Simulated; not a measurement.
# NbN: what symmetry allows forces and stress to be

```xyz
4
Lattice="2.8268 0.0593 0.0000 -1.3620 2.4777 0.0000 0.0000 0.0000 5.3245" Properties=species:S:1:pos:R:3 pbc="T T T"
Nb   -0.0025    1.6862    1.3311
Nb    1.4616    0.8409    3.9934
N     0.0029    0.0050    0.0000
N     0.0029    0.0050    2.6623
```

Method: DFT PBE, scalar-relativistic, plane waves, PAW.

Settings: cutoff 420 eV, Γ-centred mesh 14×14×8 on the computed 4-atom cell, Gaussian smearing of 0.10 eV; no spin polarisation.

This distorted cell has space group Ama2, with 4 operations.

**Question.** Without a calculation: in which directions can each atom feel a force?

**Answer.** A force must be left unchanged by every operation that keeps its atom in place, so it lies in the space that those operations leave fixed. Atoms that the group maps onto each other feel forces of one size.
| atom | site symmetry | operations at the site | equivalent to atom | allowed force (Cartesian) |
| --- | --- | --- | --- | --- |
| Nb1 | m.. | 2 | 1 | in the plane normal to (0.00, 0.00, 1.00) |
| Nb2 | m.. | 2 | 1 | in the plane normal to (0.00, 0.00, 1.00) |
| N3 | ..2 | 2 | 3 | along (0.50, 0.87, 0.00) |
| N4 | ..2 | 2 | 3 | along (0.50, 0.87, 0.00) |

That leaves 3 independent force components of 12, tied by 1 condition that the forces sum to zero, so 2 remain. A relaxation in this cell that keeps the symmetry moves the atoms in these directions alone.

**Question.** And the stress tensor?

**Answer.** It must be invariant under the point group, which leaves 3 independent components: yz, xz vanish. Further linear relations between components hold in this frame.

**Question.** Do the computed values obey this?

**Answer.** Yes. Forces (eV/Å):
```
Nb1  1.050 -0.436  0.000
Nb2 -0.902  0.691  0.000
N3  -0.074 -0.127  0.000
N4  -0.074 -0.127  0.000
```

Stress (GPa, compression positive, xx yy zz yz xz xy): 62.91 47.42 56.13 0.00 0.00 -13.41. The program imposes the same operations on density, forces and stress, so this confirms the analysis and is no independent test of the calculation.

This form isn't the usual stable structure of the compound.

Cost: the PBE single point behind this (4 atoms in its input) needed 36 s on one thread (processor not recorded). The command was `dft run input.yaml --threads 1 --pin off --max-ram 1331MiB --backend cpu --events-out ev --progress --plain --runs-dir out`. The program was a development build.
